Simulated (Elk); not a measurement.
# InSe: band gap as volume per atom varies

All-electron APW+lo DFT of a crystal at fixed atoms; Kohn-Sham levels at symmetry points; band -1 is the highest filled and +1 the lowest empty one at that point, spin up along a +z start moment, with the sphere and l that carry most of the state. The results are calculated, by Elk 11.2.3 patched.

Cell of the first row (space group R3m, No. 160):
```
cell vectors (Å)
   1.9592     1.1311     8.1469
  -1.9592     1.1311     8.1469
   0.0000    -2.2623     8.1469
atoms (fractions of the cell vectors)
In  0.00000  0.00000  0.00000
In  0.11220  0.11220  0.11220
Se  0.61550  0.61550  0.61550
Se  0.83000  0.83000  0.83000
```

Settings of every row: method all-electron APW+lo; functional PBE; relativity scalar; k mesh 7x7x7; filling fermi-dirac; smearing width 0.0272 eV; radius times cutoff 8; density cutoff 16 1/bohr; wave l max 10; potential l max 7; inner l max 3; radial mesh scale 2; empty states per atom 8; radial step 4; loop limit 120; point nuclei yes; added local orbitals none.

Atom:
```csv
element,start moment (sign of the seed field),sphere radius (Å)
In,0,1.2647
In,0,1.2647
Se,0,1.1642
Se,0,1.1642
```

Limits: a layered crystal: even scaling strains the bonds within the layers, so this curve is stiffer than the crystal under pressure; semilocal functionals tend to give too small a gap; no spin-orbit coupling, which shifts gaps with heavier elements (InSe).

Limits of some rows: small gap, it may come from the mesh (row 5, 6, 7, 8, 9).

```csv
row,volume per atom (Å³),band gap (eV),smallest direct gap on path (eV)
1,27.081,0.549,0.549
2,27.657,0.488,0.488
3,28.234,0.43,0.43
4,28.522,0.403,0.403
5,28.81,?,?
6,29.098,0.35,0.35
7,29.386,0.326,0.326
8,29.962,0.279,0.279
9,30.538,0.235,0.235
```

Question: what band gap should row 5 give?

Worked fit of band gap. Take t = volume per atom − 29, in Å³. The shown rows have t = -1.919, -1.343, -0.766, -0.478, 0.098, 0.386, 0.962, 1.538. Least squares give band gap = 0.3592 − 0.08875 × t + 0.0053 × t² eV; a straight line predicts inner rows, each left out in turn, worse (root mean square 0.0051 against 0.00041 eV). The rows lie off it by 0.000, 0.000, 0.000, 0.000, -0.001, 0.000, 0.000, 0.000. The withheld row has t = -0.19, so the fit gives 0.3592 − 0.08875 × (-0.19) + 0.0053 × (-0.19)² = 0.376 eV.

The calculation gave 0.376 eV. The fit meets it to the printed digit.

The other values of row 5: smallest direct gap on path 0.376 eV.

Timing: 8 of the runs behind this (Elk; inputs of 4 atoms) took 9.2 to 25 min of wall time each (median 17 min), on one thread of various Arm Neoverse and Intel Xeon processors. Launch command: `OMP_NUM_THREADS=1 elk`. The hosts were shared with other jobs.
